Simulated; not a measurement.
# GaP with Ge replacing P: field gradients at two levels of theory

Cell: a supercell of GaP (zinc blende type, F-43m) built from a COD entry, with the ions relaxed around the defect (PBE).

```cif
data_Ga27GeP26
_symmetry_space_group_name_H-M 'F-43m'
_symmetry_Int_Tables_number 216
_cell_length_a 16.3515
_cell_length_b 16.3515
_cell_length_c 16.3515
_cell_angle_alpha 90.000
_cell_angle_beta 90.000
_cell_angle_gamma 90.000
loop_
_atom_site_label
_atom_site_type_symbol
_atom_site_symmetry_multiplicity
_atom_site_Wyckoff_symbol
_atom_site_fract_x
_atom_site_fract_y
_atom_site_fract_z
Ga1 Ga 16 e 0.4155 0.0845 0.4155
Ga3 Ga 24 g 0.7500 0.0833 0.7500
Ga5 Ga 48 h 0.7498 0.9167 0.5833
Ga14 Ga 4 d 0.7500 0.7500 0.7500
Ga18 Ga 16 e 0.0833 0.5833 0.9167
Ge Ge 4 a 0.5000 0.0000 0.5000
P29 P 48 h 0.6672 0.0002 0.6672
P32 P 16 e 0.8334 0.8334 0.6666
P36 P 16 e 0.1667 0.6667 0.8333
P42 P 24 f 0.0000 0.6667 0.0000
```

One atom of each set is listed; the run and its k-mesh use a cell of 54 atoms with edges of 11.56, 11.56, 11.56 Å.

First run. The numbers come from a DFT calculation (PBE, plane waves and PAW, scalar-relativistic, collinear spin, 420 eV cutoff, Γ-centred 2×2×2 k-points, Fermi–Dirac smearing 0.01 eV). Start moments as typed (μB): 1 on each Ge, none on the rest.

```csv
site,V_zz (10²¹ V/m²),η,m (μB)
Ga1,-3.39,0.00,0.00
Ga3,0.51,0.46,0.00
Ga5,-0.17,0.24,0.00
Ga18,0.10,0.00,0.00
Ge,0.00,–,0.01
P29,-0.41,0.24,0.00
P32,-0.027,0.00,0.00
P36,-0.020,0.00,0.00
P42,0.047,0.76,0.00
```

Second run. The same atoms and settings, except that the functional is r2SCAN and the cutoff is 500 eV.

Q: What does the second run give?

A: 

```tsv
site	V_zz	η	change of V_zz	m (μB)
Ga1	-3.56	0.00	-0.17	0.00
Ga3	0.52	0.54	+0.01	0.00
Ga5	-0.17	0.29	0.00	0.00
Ga18	0.10	0.00	0.00	0.00
Ge	0.00	–	0.00	0.02
P29	-0.39	0.32	+0.02	0.01
P32	-0.027	0.00	0.00	0.00
P36	-0.021	0.00	0.00	0.00
P42	0.048	0.76	0.00	0.00
```

The largest change of V_zz is on Ga1, from -3.39 to -3.56. In per cent, |V_zz| changes by +5 on Ga (all sites that start above 2). Other sites without a gradient aren't listed. The absolute magnetisation of the cell goes from 0.1 to 0.2 μB.

The defect repeats with the cell of 54 atoms, so it feels its images: sites between two images don't show the values beside a lone defect, and zeros or small values of η there can come from the images' arrangement. The relaxation keeps the site symmetry -43m of the start, so the impurity can't leave its site; a distortion that would localise the partly filled state isn't explored. The defect cell has no gap above 0.1 eV on its mesh, so the values can hang on the smearing and the k-mesh. The run lost most of its start moments on Ge; a state with other moments may lie lower.
For the second run: The program didn't check the stability of this electronic state in full, so a lower one may lie near.

Time and hardware: of two timed runs behind this (inputs of 54 atoms), the shorter took 3.1 min of wall time and the longer 5.7 min, on 4 threads of Arm Neoverse V2. Launch command: `dft run input.yaml --threads 4 --pin off --max-ram 10240MiB --backend cpu --events-out ev --progress --plain --runs-dir out`. The hosts were shared with other jobs. The program was a development build.
